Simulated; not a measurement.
Crystal: LiCl.

```
Cl Li
1.0
     0.00000    2.56477    2.56477
     2.56477    0.00000    2.56477
     2.56477    2.56477    0.00000
Cl Li
1 1
Direct
  0.50000 0.50000 0.50000
  0.00000 0.00000 0.00000
```

Base run:

| Property | Result |
| --- | --- |
| Program | unnamed code |
| Functional | PBEsol |
| Potentials or basis | all-electron LAPW, scalar-relativistic |
| Cutoff | 160 eV (chosen from the basis error) |
| Basis error allowed | 0.001 eV/atom |
| k mesh | 9 × 9 × 9 |
| Occupations | fermi-dirac, width 0.05 eV |
| Spin | no spin polarisation |

Its results: band gap on the k mesh 6.12 eV, direct; pressure -1.3 GPa.

**Question.** The run is repeated on the same cell with these changes: functional from PBEsol to r2SCAN. What comes out?

**Answer.** Band gap on the k mesh 7.23 eV, direct; pressure -0.4 GPa.

r2SCAN gives the wider gap, since meta-GGAs in the generalised Kohn-Sham scheme recover part of the derivative discontinuity.

Wall-clock times with 2 atoms in the input: PBEsol band structure, 5.3 s; r2SCAN band structure, 6.4 s. They ran on one thread of Arm Neoverse V1. The times give a sense of scale, and aren't a controlled comparison. The hosts were shared, and the program was a development build.
